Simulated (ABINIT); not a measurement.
# TiSi (P1) in ABINIT: single point with PBEsol

Aim: the single point of TiSi with PBEsol.

Everything below comes from runs of ABINIT 10.8.3 (patched build). Logs are shortened: lines on timing, memory, paths and dates and some standing lists are left out, and cuts for length are marked. The log counts tension as positive stress, the text compression.

### 1 The cell of the first run

The typed cell holds 2 atoms: a = 2.790 Å, b = 2.790 Å, c = 3.804 Å, α = 90.00°, β = 90.00°, γ = 98.76°.

The cell comes from a database or a generator and needn't be the stable form of this composition.

### 2 Single point, PBEsol (atoms moved at random)

run.abi reads:

```
# Pseudopotentials
pp_dirpath "./"
pseudos "Ti.GGA_PBE-dft.xml, Si.GGA_PBE-dft.xml"

# Structure
acell 3*1.0
rprim
     3.4320790136    -4.0017293949     0.0000000000
     3.4320790136     4.0017293949     0.0000000000
     0.0000000000     0.0000000000     7.1883934562
ntypat 2
znucl 22 14
natom 2
typat 1 2
xred
     0.5050540000     0.4934470000    -0.0035060000
     0.0087870000    -0.0053760000     0.4993420000
chkprim 0
chksymtnons 0
tolsym 1.0e-6

# Plane-wave basis
ecut 380.959407 eV
pawecutdg 28.0
pawxcdev 0
pawovlp 30

# k points
kptopt 1
ngkpt 8 8 5
nshiftk 1
shiftk 0.0 0.0 0.0

# Exchange and correlation
ixc -116133

# Bands and occupations
nband 12
occopt 3
tsmear 0.05 eV

# SCF cycle
nstep 100
tolvrs 1.0e-9

# Output
iomode 3
prtwf 0
prteig 0
prtebands 0
prtden 1
prtvha 1
prtvclmb 1
prtpot 1
```

Potentials or basis: unnamed-code PAW PBE default generated set, frozen core.

Command:

```sh
abinit run.abi > log 2>&1
```

run.abo:

```text
[... set-up lines left out ...]
 ETOT  1  -62.110117477829    -6.211E+01 1.983E+00 9.029E-01
 ETOT  2  -62.618707758010    -5.086E-01 1.682E-01 2.566E-01
 ETOT  3  -62.617932605438     7.752E-04 6.683E-02 5.240E-02
 ETOT  4  -62.617865943945     6.666E-05 2.071E-02 2.242E-02
 ETOT  5  -62.617749777355     1.162E-04 6.080E-03 2.797E-04
 ETOT  6  -62.617751034111    -1.257E-06 6.573E-03 1.413E-05
 ETOT  7  -62.617750970281     6.383E-08 2.463E-03 1.135E-06
 ETOT  8  -62.617750967921     2.360E-09 4.354E-03 2.166E-08
 ETOT  9  -62.617750967912     8.946E-12 3.191E-03 3.969E-09
 ETOT 10  -62.617750967894     1.734E-11 4.121E-03 3.814E-11

 At SCF step   10       nres2   =  3.81E-11 < tolvrs=  1.00E-09 =>converged.

 Cartesian components of stress tensor (hartree/bohr^3)
  sigma(1 1)=  1.15115597E-04  sigma(3 2)=  1.91901788E-07
  sigma(2 2)=  1.72729189E-04  sigma(3 1)= -4.81746348E-07
  sigma(3 3)=  1.43642638E-04  sigma(2 1)= -6.94219300E-08

--- !ResultsGS
iteration_state: {dtset: 1, }
comment   : Summary of ground state results
lattice_vectors:
- [  3.4320790,  -4.0017294,   0.0000000, ]
- [  3.4320790,   4.0017294,   0.0000000, ]
- [  0.0000000,   0.0000000,   7.1883935, ]
lattice_lengths: [   5.27191,    5.27191,    7.18839, ]
lattice_angles: [ 90.000,  90.000,  98.764, ] # degrees, (23, 13, 12)
lattice_volume:   1.9745441E+02
convergence: {deltae:  1.734E-11, res2:  3.814E-11, residm:  4.121E-03, diffor: null, }
etotal    :  -6.26177510E+01
entropy   :   0.00000000E+00
fermie    :   3.10816978E-01
cartesian_stress_tensor: # hartree/bohr^3
- [  1.15115597E-04,  -6.94219300E-08,  -4.81746348E-07, ]
- [ -6.94219300E-08,   1.72729189E-04,   1.91901788E-07, ]
- [ -4.81746348E-07,   1.91901788E-07,   1.43642638E-04, ]
pressure_GPa:  -4.2316E+00
xred      :
- [  5.0505E-01,   4.9345E-01,  -3.5060E-03, Ti]
- [  8.7870E-03,  -5.3760E-03,   4.9934E-01, Si]
cartesian_forces: # hartree/bohr
- [  1.03909137E-03,  -9.70884758E-05,   1.61118201E-03, ]
- [ -1.03909137E-03,   9.70884758E-05,  -1.61118201E-03, ]
force_length_stats: {min:   1.91964698E-03, max:   1.91964698E-03, mean:   1.91964698E-03, }
...

 Integrated electronic density in atomic spheres:
 ------------------------------------------------
 Atom  Sphere_radius  Integrated_density
    1        2.63806         11.14238882
    2        2.63806          3.53256882

================================================================================

 ----iterations are completed or convergence reached----

 Mean square residual over all n,k,spin=   66.034E-07; max=  41.208E-04
 reduced coordinates (array xred) for    2 atoms
       0.505054000000      0.493447000000     -0.003506000000
       0.008787000000     -0.005376000000      0.499342000000
 rms dE/dt=  7.3002E-03; max dE/dt=  1.1541E-02; dE/dt below (all hartree)
    1      -0.003951880846     -0.003181403604     -0.011622459700
    2       0.003957650138      0.003174040151      0.011541160717

 cartesian coordinates (angstrom) at end:
    1      1.81345554796327    -0.02457926175111    -0.01333659259504
    2      0.00619498315385    -0.02999190869139     1.89946401015201

 cartesian forces (hartree/bohr) at end:
    1      0.00103909137020    -0.00009708847576     0.00161118200877
    2     -0.00103909137020     0.00009708847576    -0.00161118200877
 frms,max,avg= 1.1083087E-03 1.6111820E-03   1.161E-07  8.204E-07  5.655E-06 h/b

 cartesian forces (eV/Angstrom) at end:
    1      0.05343222658871    -0.00499249015508     0.08285031002756
    2     -0.05343222658871     0.00499249015508    -0.08285031002756
 frms,max,avg= 5.6991525E-02 8.2850310E-02   5.971E-06  4.219E-05  2.908E-04 e/A
 length scales=  1.000000000000  1.000000000000  1.000000000000 bohr
              =  0.529177210544  0.529177210544  0.529177210544 angstroms
 Fermi (or HOMO) energy (hartree) =   0.31082   Average Vxc (hartree)=  -0.42654
 Eigenvalues (hartree) for nkpt= 162  k points:
 kpt#   1, nband= 12, wtk=  0.00313, kpt=  0.0000  0.0000  0.0000 (reduced coord)
  -1.76339   -0.90038   -0.88479   -0.88175   -0.11942    0.22170    0.25006    0.26913
   0.37215    0.39593    0.41697    0.50136
      occupation numbers for kpt#   1
   2.00000    2.00000    2.00000    2.00000    2.00000    2.00000    2.00000    2.00000
   0.00000    0.00000    0.00000    0.00000
 prteigrs : prtvol=0 or 1, do not print more k-points.

--- !EnergyTerms
iteration_state     : {dtset: 1, }
comment             : Components of total free energy in Hartree
kinetic             :  1.16296193234309E+01
hartree             :  1.51387418975736E+01
xc                  : -5.64159510458899E+00
Ewald energy        : -4.50371315564932E+01
psp_core            :  2.83247715185435E+00
local_psp           : -3.80281795526030E+01
PAW spherical_terms : -3.51121938720178E+00
internal            : -6.26172872280281E+01
'-kT*entropy'       : -4.59766949714336E-04
total_energy        : -6.26177469949778E+01
total_energy_eV     : -1.70391569933346E+03
...

--- !EnergyTermsDC
iteration_state     : {dtset: 1, }
comment             : '"Double-counting" decomposition of free energy'
band_energy         : -7.56255080646818E+00
Ewald energy        : -4.50371315564932E+01
psp_core            :  2.83247715185435E+00
xc_dc               : -1.44900477330831E+01
PAW spherical_terms :  1.63996174324540E+00
internal            : -6.26172912009447E+01
'-kT*entropy'       : -4.59766949714336E-04
total_energy_dc     : -6.26177509678944E+01
total_energy_dc_eV  : -1.70391580744202E+03
...

--- !EnergyTermsWithPAWCore
iteration_state     : {dtset: 1, }
comment             : 'Components of total free energy, including PAW core contributions'
Total energy        : -1.13729700554457E+03
Total energy DC     : -1.13729700951749E+03
Total energy (eV)   : -3.09474280942709E+04
Total energy DC (eV): -3.09474282023795E+04
...

 Cartesian components of stress tensor (hartree/bohr^3)
  sigma(1 1)=  1.15115597E-04  sigma(3 2)=  1.91901788E-07
  sigma(2 2)=  1.72729189E-04  sigma(3 1)= -4.81746348E-07
  sigma(3 3)=  1.43642638E-04  sigma(2 1)= -6.94219300E-08

-Cartesian components of stress tensor (GPa)         [Pressure= -4.2316E+00 GPa]
- sigma(1 1)=  3.38681779E+00  sigma(3 2)=  5.64594553E-03
- sigma(2 2)=  5.08186820E+00  sigma(3 1)= -1.41734669E-02
- sigma(3 3)=  4.22611231E+00  sigma(2 1)= -2.04246370E-03

== END DATASET(S) ==============================================================
================================================================================

 -outvars: echo values of variables after computation  --------
            acell      1.0000000000E+00  1.0000000000E+00  1.0000000000E+00 Bohr
           etotal     -6.2617750968E+01
            fcart      1.0390913702E-03 -9.7088475760E-05  1.6111820088E-03
                      -1.0390913702E-03  9.7088475760E-05 -1.6111820088E-03
            rprim      3.4320790136E+00 -4.0017293949E+00  0.0000000000E+00
                       3.4320790136E+00  4.0017293949E+00  0.0000000000E+00
                       0.0000000000E+00  0.0000000000E+00  7.1883934562E+00
           strten      1.1511559697E-04  1.7272918924E-04  1.4364263775E-04
                       1.9190178816E-07 -4.8174634818E-07 -6.9421930029E-08
           xangst      1.8134555480E+00 -2.4579261751E-02 -1.3336592595E-02
                       6.1949831539E-03 -2.9991908691E-02  1.8994640102E+00
             xred      5.0505400000E-01  4.9344700000E-01 -3.5060000000E-03
                       8.7870000000E-03 -5.3760000000E-03  4.9934200000E-01
 Calculation completed.
```

Run time: 53 s. Hardware: 1 thread of Arm Neoverse V2, shared host; peak memory 0.27 GiB.

What came out:

- Free energy: -1703.9158 eV
- Pressure: -4.2 GPa
- Largest force: 0.099 eV/Å
- Band gap on the k mesh: none (metal or under the smearing width)

Forces on the atoms (eV/Å):
```
Ti   0.053 -0.005  0.083
Si  -0.053  0.005 -0.083
```

Stress tensor (GPa, compression positive):
```
-3.39  0.00  0.01
 0.00 -5.08 -0.01
 0.01 -0.01 -4.23
```

Levels at points of the mesh, in eV from the Fermi level:
```
           k point  band 5  band 6  band 7  band 8  band 9  band 10  band 11  band 12
(0.00, 0.00, 0.00)  -11.71   -2.42   -1.65   -1.13    1.67     2.32     2.89     5.18
(0.50, 0.00, 0.00)   -7.61   -6.32   -2.85   -0.85    1.64     2.32     4.26     4.77
(0.00, 0.50, 0.00)   -7.61   -6.32   -2.85   -0.85    1.64     2.32     4.26     4.77
(0.50, 0.50, 0.00)   -5.80   -3.74   -1.51   -1.28   -0.88    -0.31     2.85     3.17
```

Caveat: the PAW data sets were made with another functional, which shifts forces and pressure a little; the atomic spheres overlap.
